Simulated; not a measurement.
A plane-wave DFT run (scalar-relativistic PAW potentials unless the input names others): input and command.

```yaml
crystal:
  lattice:
    - [5.7317611754, -5.7317611754, -5.7317611754]
    - [-5.7317611754, -5.7317611754, 5.7317611754]
    - [-5.7317611754, 5.7317611754, -5.7317611754]
  atoms:
    - { symbol: Ni, position: [0.250143806, 0.244558832, 0.4991224322], spin: 3.0 }
    - { symbol: Zn, position: [0.2502511305, 0.4970817898, 0.2492223783] }
    - { symbol: Zn, position: [0.2502744703, 0.7517474388, 0.0008264952] }
    - { symbol: Zn, position: [-0.0001510294, 0.2518885274, 0.7440522237] }
    - { symbol: Zn, position: [0.2502447325, -0.0002682073, 0.7468432371] }
    - { symbol: Zn, position: [-0.00063076, 0.4960827527, 0.500193136] }
    - { symbol: Zn, position: [0.0038112115, 0.7540646676, 0.2543629204] }
    - { symbol: Zn, position: [0.7498108066, 0.2512507771, -2.59633e-05] }
    - { symbol: Zn, position: [1.0059269221, 1.0082569729, 1.0060768203] }
    - { symbol: Zn, position: [0.7453965355, 0.5028927724, 0.7511778973] }
    - { symbol: Zn, position: [0.7506321703, 0.7517017693, 0.5004068885] }
    - { symbol: Zn, position: [0.494468628, 0.2524386707, 0.2503616758] }
    - { symbol: Zn, position: [0.7552173257, 0.0079698235, 0.2561274203] }
    - { symbol: Zn, position: [0.5006744769, 0.5022827146, -0.005512871] }
    - { symbol: Zn, position: [0.5010990365, 0.7466818803, 0.7510226288] }
    - { symbol: Zn, position: [0.4963383538, 0.0003888898, 0.5007761882] }
    - { symbol: Se, position: [0.0104598698, 0.2524563173, 0.4997197223] }
    - { symbol: Se, position: [0.0002353931, 0.5007704444, 0.2503723251] }
    - { symbol: Se, position: [0.0001352641, 0.7527795642, 0.0011686867] }
    - { symbol: Se, position: [0.7501638605, 0.2520991357, 0.7496929707] }
    - { symbol: Se, position: [0.0010797029, 0.0027252795, 0.7509764336] }
    - { symbol: Se, position: [0.7499054444, 0.5013207058, 0.5005548152] }
    - { symbol: Se, position: [0.7502547492, 0.7522583074, 0.249785725] }
    - { symbol: Se, position: [0.4993904284, 0.2518739157, 0.0001616423] }
    - { symbol: Se, position: [0.7504826818, 0.0015807267, 0.0008385513] }
    - { symbol: Se, position: [0.4900771058, 0.4920412, 0.7394960571] }
    - { symbol: Se, position: [0.5002052842, 0.7507624758, 0.5004081544] }
    - { symbol: Se, position: [0.2502048853, 0.2537451467, 0.2606261567] }
    - { symbol: Se, position: [0.5003635909, 0.0028696505, 0.2513592365] }
    - { symbol: Se, position: [0.250244915, 0.501097933, -0.0006720505] }
    - { symbol: Se, position: [0.2502813744, 0.7501762097, 0.7502454938] }
    - { symbol: Se, position: [0.2500784473, 0.0045045932, 0.5008350383] }
  host:
    lattice:
      - [0.0, 2.8658805877, 2.8658805877]
      - [2.8658805877, 0.0, 2.8658805877]
      - [2.8658805877, 2.8658805877, 0.0]
    atoms:
      - { symbol: Zn, position: [0.0, 0.0, 0.0] }
      - { symbol: Se, position: [0.75, 0.75, 0.75] }
total_charge: -1
basis:
  ecutwfc: 420
  xc_grid: 2
kpoints:
  mp_grid: { grid: [2, 2, 2], shift: [0.5, 0.5, 0.5] }
hamiltonian:
  xc: pbe
scf:
  occupations: { method: gaussian, width: 0.01 }
  max_iter: 50
output:
  forces: true
  eigenvalues: true
magnetization:
  spin_polarized: true
relax:
  adjacent_minimum: "off"
  f_tol: 0.025
  max_steps: 45
  max_displacement: 2.0
```

```bash
dft run input.yaml --threads 4 --pin off --max-ram 10240MiB --backend cpu --events-out ev --progress --plain --runs-dir out
```

Abridged log:
```
Warning: where an SCF of this run starts from atoms to list the orders of its open shells, Ni (site 0, from 0) starts with 2.00 μB on its 3d shell, in the place of the 3.00 μB that the deck gives it: its open shells can hold no more by Hund's first rule. To start from spheres of the given moment, type scf.initial_density.shell_occupations: []
Basis set: ecut = 420 eV, 14771 PW (Γ), exchange–correlation on 144×144×144 points (8 copies of the dense FFT grid, shifted against one another)
Bands: 275, of which v1, the nominal top of the filled ones, is band 228 counted from 1 (227 counted from 0)
Symmetry: 1 space group operations
k-points: 4 of 8 (time reversal used)
SCF iter   1: F=—  HF=-143146.646969 eV  |F-HF|=—  |Δ(HF+E_count)|=         —  Δρ=3.42e-2 (↑2.58e-2 ↓3.42e-2) dr2=1.60e1  dr2_m=1.16e0  M=1.000 μB ∫|m|=1.412 μB  β_m=0.30  ethr=3.10e-3  ⟨swp⟩=6.0  Hψ=7730  notcnv=0
Mixer restart at iter 1: flushing history
spin=Collinear: Resta preconditioning applied to the charge; magnetization (m = ρ↑ − ρ↓) channel mixes plain (no charge-response kernel on spin).
SCF iter   2: F=—  HF=-143144.798829 eV  |F-HF|=—  |Δ(HF+E_count)|=    1.85e0  Δρ=1.87e-2 (↑1.66e-2 ↓1.87e-2) dr2=4.96e0  dr2_m=6.30e-1  M=1.000 μB ∫|m|=1.424 μB  β_m=0.45  ethr=3.10e-3  ⟨swp⟩=2.1  Hψ=3225  notcnv=0  defer=332
spin=Collinear: Kerker preconditioning applied to the charge; magnetization (m = ρ↑ − ρ↓) channel mixes plain (no charge-response kernel on spin).
SCF iter   3: F=—  HF=-143144.087255 eV  |F-HF|=—  |Δ(HF+E_count)|=   7.12e-1  Δρ=1.53e-2 (↑6.35e-3 ↓1.53e-2) dr2=2.08e0  dr2_m=3.65e-1  M=1.000 μB ∫|m|=1.194 μB  β_m=0.51  ethr=1.09e-3  ⟨swp⟩=2.1  Hψ=2637  notcnv=0  defer=332
SCF iter   4: F=—  HF=-143144.307660 eV  |F-HF|=—  |Δ(HF+E_count)|=   2.20e-1  Δρ=6.06e-3 (↑6.06e-3 ↓2.46e-3) dr2=2.33e-1  dr2_m=5.22e-2  M=1.000 μB ∫|m|=1.157 μB  β_m=0.51  ethr=4.58e-4  ⟨swp⟩=3.2  Hψ=4103  notcnv=0  defer=332
SCF iter   5: F=—  HF=-143144.254643 eV  |F-HF|=—  |Δ(HF+E_count)|=         —  Δρ=3.62e-3 (↑1.88e-3 ↓3.62e-3) dr2=2.10e-1  dr2_m=2.48e-2  M=1.000 μB ∫|m|=1.104 μB  β_m=0.51  ethr=5.12e-5  ⟨swp⟩=2.5  Hψ=4424  notcnv=0  defer=332
Mixer restart at iter 5: flushing history
SCF iter   6: F=—  HF=-143144.244568 eV  |F-HF|=—  |Δ(HF+E_count)|=   1.01e-2  Δρ=2.50e-3 (↑2.50e-3 ↓1.18e-3) dr2=6.90e-2  dr2_m=4.71e-3  M=1.000 μB ∫|m|=1.110 μB  β_m=0.55  ethr=4.62e-5  ⟨swp⟩=2.1  Hψ=4070  notcnv=0  defer=332
spin=Collinear: Resta preconditioning applied to the charge; magnetization (m = ρ↑ − ρ↓) channel mixes plain (no charge-response kernel on spin).
SCF iter   7: F=—  HF=-143144.243633 eV  |F-HF|=—  |Δ(HF+E_count)|=   9.35e-4  Δρ=1.78e-3 (↑8.05e-4 ↓1.78e-3) dr2=5.95e-2  dr2_m=2.21e-3  M=1.000 μB ∫|m|=1.102 μB  β_m=0.54  ethr=1.52e-5  ⟨swp⟩=2.9  Hψ=4427  notcnv=0  defer=332
SCF iter   8: F=—  HF=-143144.237878 eV  |F-HF|=—  |Δ(HF+E_count)|=   5.76e-3  Δρ=7.42e-4 (↑4.19e-4 ↓7.42e-4) dr2=7.25e-3  dr2_m=2.71e-4  M=1.000 μB ∫|m|=1.108 μB  β_m=0.60  ethr=1.31e-5  ⟨swp⟩=2.1  Hψ=4070  notcnv=0  defer=332
   ...
SCF iter   2: F=—  HF=-143144.242567 eV  |F-HF|=—  |Δ(HF+E_count)|=   6.10e-8  Δρ=2.27e-6 (↑7.68e-7 ↓2.27e-6) dr2=2.74e-8  dr2_m=9.03e-9  M=1.000 μB ∫|m|=1.108 μB  β_m=0.65  ethr=1.12e-11  ⟨swp⟩=2.0  Hψ=4006  notcnv=0
SCF iter   3: F=—  HF=-143144.242567 eV  |F-HF|=—  |Δ(HF+E_count)|=   2.71e-8  Δρ=2.09e-6 (↑6.31e-7 ↓2.09e-6) dr2=1.81e-8  dr2_m=7.60e-9  M=1.000 μB ∫|m|=1.108 μB  β_m=0.82  ethr=6.03e-12  ⟨swp⟩=2.0  Hψ=4018  notcnv=0
SCF iter   4: F=—  HF=-143144.242567 eV  |F-HF|=—  |Δ(HF+E_count)|=   3.78e-8  Δρ=1.66e-6 (↑5.87e-7 ↓1.66e-6) dr2=1.02e-8  dr2_m=4.52e-9  M=1.000 μB ∫|m|=1.108 μB  β_m=0.90  ethr=3.98e-12  ⟨swp⟩=2.5  Hψ=4929  notcnv=0
SCF iter   5: F=—  HF=-143144.242567 eV  |F-HF|=—  |Δ(HF+E_count)|=   2.50e-9  Δρ=1.35e-6 (↑8.83e-7 ↓1.35e-6) dr2=1.39e-8  dr2_m=2.68e-9  M=1.000 μB ∫|m|=1.108 μB  β_m=0.95  ethr=2.23e-12  ⟨swp⟩=3.0  Hψ=4952  notcnv=0
SCF iter   6: F=—  HF=-143144.242567 eV  |F-HF|=—  |Δ(HF+E_count)|=   9.98e-9  Δρ=1.32e-6 (↑9.43e-7 ↓1.32e-6) dr2=1.58e-8  dr2_m=1.98e-9  M=1.000 μB ∫|m|=1.108 μB  β_m=0.87  ethr=2.23e-12  ⟨swp⟩=3.0  Hψ=4952  notcnv=0
SCF iter   7: F=-143144.242567 eV  HF=-143144.242567 eV  |F-HF|=1.05e-8  |Δ(HF+E_count)|=   5.33e-9  Δρ=5.63e-6 (↑2.22e-7 ↓5.63e-6) dr2=4.89e-8  dr2_m=5.44e-8  M=1.000 μB ∫|m|=1.108 μB  β_m=0.93  ethr=2.23e-12  ⟨swp⟩=1.5  Hψ=8484  notcnv=0
   ...
  atom  19  Se    -0.00010155     0.00126658     0.00102491
  atom  20  Se     0.00023747     0.00116420     0.00086948
  atom  21  Se     0.00192584    -0.00035253     0.00189887
  atom  22  Se     0.00268029     0.00099947    -0.00229119
  atom  23  Se     0.00064223    -0.00081180    -0.00057639
  atom  24  Se     0.00251986    -0.00174504     0.00018279
  atom  25  Se     0.00294123     0.00217971    -0.00144640
  atom  26  Se     0.00028077     0.00501053     0.00793977
  atom  27  Se     0.00124698     0.00172817    -0.00083528
  atom  28  Se     0.00611144    -0.00163512     0.00154809
  atom  29  Se    -0.00044235    -0.00074990    -0.00075709
  atom  30  Se    -0.00068412     0.00143331    -0.00165735
  atom  31  Se     0.00063652     0.00050969    -0.00047592
  atom  32  Se     0.00303210    -0.00207001     0.00072240
--- Relaxed structure (2 steps of the walk, 2 accepted, 0 SCFs on fresh bases) ---
  F+E_penalty+E_count = -143144.24256707 eV   max|allowed force component| = 2.125e-2 eV/Å
  atoms:
    - { symbol: Ni, position: [0.250143806, 0.24455883, 0.49912243] }
    - { symbol: Zn, position: [0.2502511305, 0.49708178, 0.24922237] }
    - { symbol: Zn, position: [0.25027447, 0.75174743, 0.00082649] }
    - { symbol: Zn, position: [-0.00015102, 0.2518885274, 0.74405222] }
    - { symbol: Zn, position: [0.2502447325, -0.00026820, 0.74684323] }
    - { symbol: Zn, position: [-0.00063076, 0.49608275, 0.50019313] }
    - { symbol: Zn, position: [0.00381121, 0.75406466, 0.25436292] }
    - { symbol: Zn, position: [0.7498108066, 0.2512507771, -2.59632999e-5] }
    - { symbol: Zn, position: [1.0059269221, 1.00825697, 1.00607682] }
    - { symbol: Zn, position: [0.74539653, 0.50289277, 0.75117789] }
    - { symbol: Zn, position: [0.75063217, 0.75170176, 0.50040688] }
    - { symbol: Zn, position: [0.49446862, 0.25243867, 0.2503616758] }
    - { symbol: Zn, position: [0.75521732, 0.0079698235, 0.2561274203] }
    - { symbol: Zn, position: [0.5006744769, 0.5022827146, -0.00551287] }
    - { symbol: Zn, position: [0.50109903, 0.74668188, 0.7510226288] }
    - { symbol: Zn, position: [0.4963383538, 0.00038888, 0.5007761882] }
    - { symbol: Se, position: [0.01045986, 0.25245631, 0.49971972] }
    - { symbol: Se, position: [0.00023539, 0.5007704444, 0.25037232] }
    - { symbol: Se, position: [0.00013526, 0.75277956, 0.00116868] }
    - { symbol: Se, position: [0.7501638605, 0.2520991357, 0.74969297] }
    - { symbol: Se, position: [0.00107970, 0.00272527, 0.75097643] }
    - { symbol: Se, position: [0.7499054444, 0.5013207058, 0.50055481] }
    - { symbol: Se, position: [0.7502547492, 0.7522583074, 0.249785725] }
    - { symbol: Se, position: [0.49939042, 0.25187391, 0.00016164] }
    - { symbol: Se, position: [0.7504826818, 0.00158072, 0.00083855] }
    - { symbol: Se, position: [0.49007710, 0.49204120, 0.7394960571] }
    - { symbol: Se, position: [0.5002052842, 0.7507624758, 0.50040815] }
    - { symbol: Se, position: [0.2502048853, 0.2537451467, 0.2606261567] }
    - { symbol: Se, position: [0.50036359, 0.00286965, 0.25135923] }
    - { symbol: Se, position: [0.25024491, 0.501097933, -0.00067205] }
    - { symbol: Se, position: [0.25028137, 0.7501762097, 0.7502454938] }
    - { symbol: Se, position: [0.25007844, 0.00450459, 0.5008350383] }
```

One setting here is unusual or wrong in general: relaxation steps far too long (relax.max_displacement: not typed → 2.0). For this cell it did little harm to the result: the run converged in 27 SCF iterations over all its steps (reference: 27) with an energy at zero smearing within 0.01 meV/atom of the reference's, largest force 0.022 eV/Å, no gap on the mesh. A reference run from the same start on usual settings converged, and the end of its own relaxation has largest force 0.022 eV/Å, no gap on the mesh.

Time: 94 s on 4 threads of AMD EPYC 9R45 96-Core Processor (Zen 5), on a shared host, peak memory 4.4 GiB.